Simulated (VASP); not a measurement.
CaS in VASP 6.6.1, single-point calculation

INCAR

```
NBANDS = 15
ENCUT = 520
SIGMA = 0.01
NELM = 80
EDIFF = 1E-7
METAGGA = R2SCAN
PREC = Accurate
LWAVE = .FALSE.
NSW = 0
ALGO = Normal
LCHARG = .FALSE.
LREAL = .FALSE.
LASPH = .TRUE.
ISIF = 2
IBRION = -1
ISMEAR = 0
```

KPOINTS

```
KPOINTS created by Atomic Simulation Environment
0
Monkhorst-Pack
8 8 8
0 0 0
```

POSCAR

```
Ca S
 1.0000000000000000
    -0.0000000000000000    2.8479357440312478    2.8479357440312478
     2.8479357440312478   -0.0000000000000000    2.8479357440312478
     2.8479357440312478    2.8479357440312478   -0.0000000000000000
 Ca  S
   1   1
Cartesian
  0.0000000000000000 -0.0000000000000000 -0.0000000000000000
  2.8479357440312478  2.8479357440312478  2.8479357440312478
```

The recommended PBE PAW datasets give the neutral cell 16 valence electrons.

Command

```
mpirun -np 1 vasp_std
```

Task: Predict the outcome of this run.

Result: It converged. Results: gap between bands v and c on the k mesh 2.99 eV; least direct gap on the k mesh 3.77 eV; pressure 0.3 GPa. Band v is the last that the valence electrons fill when counted band by band, and c is the next.

OSZICAR

```
N       E                     dE             d eps       ncg     rms          rms(c)
DAV:   1     0.102745130863E+03    0.10275E+03   -0.77098E+03  1800   0.103E+03
DAV:   2    -0.178997324073E+02   -0.12064E+03   -0.11441E+03  2269   0.260E+02
DAV:   3    -0.229518362973E+02   -0.50521E+01   -0.50059E+01  2465   0.516E+01
DAV:   4    -0.232055040702E+02   -0.25367E+00   -0.25341E+00  2613   0.985E+00
DAV:   5    -0.232071829963E+02   -0.16789E-02   -0.16788E-02  2407   0.895E-01    0.483E+00
DAV:   6    -0.199281711357E+02    0.32790E+01   -0.15529E+00  2636   0.108E+01    0.438E+00
DAV:   7    -0.199417932025E+02   -0.13622E-01   -0.32241E-01  2178   0.342E+00    0.170E+00
DAV:   8    -0.199404271578E+02    0.13660E-02   -0.26746E-02  2094   0.108E+00    0.881E-01
DAV:   9    -0.199415818161E+02   -0.11547E-02   -0.60318E-03  2073   0.763E-01    0.257E-01
DAV:  10    -0.199416127010E+02   -0.30885E-04   -0.18776E-04  2512   0.123E-01    0.997E-02
DAV:  11    -0.199416344000E+02   -0.21699E-04   -0.16102E-04  2010   0.863E-02    0.767E-02
DAV:  12    -0.199416403964E+02   -0.59964E-05   -0.11328E-05  2839   0.250E-02    0.174E-02
DAV:  13    -0.199416419116E+02   -0.15152E-05   -0.10502E-06  1954   0.762E-03    0.410E-03
DAV:  14    -0.199416421488E+02   -0.23720E-06   -0.12392E-07  1727   0.274E-03    0.924E-04
DAV:  15    -0.199416422006E+02   -0.51820E-07   -0.18300E-08  1068   0.109E-03
   1 F= -.19941642E+02 E0= -.19941642E+02  d E =-.261746E-77
```

Standard output (part)

```
POSCAR found type information on POSCAR CaS
 POSCAR found :  2 types and       2 ions
 LDA part: xc-table for (None), standard interpolation
 POSCAR, INCAR and KPOINTS ok, starting setup
 WAVECAR not read
 entering main loop
```

The shifted mesh misses Γ, so a band edge there is missed.

On sound settings r²SCAN gives a gap of 2.80 eV on its mesh and a pressure of 0.3 GPa for the intended cell.

The VASP run behind this (2 atoms in its input) took 2.2 min on one MPI rank of Intel Xeon Platinum 8488C. The host was shared with other jobs.
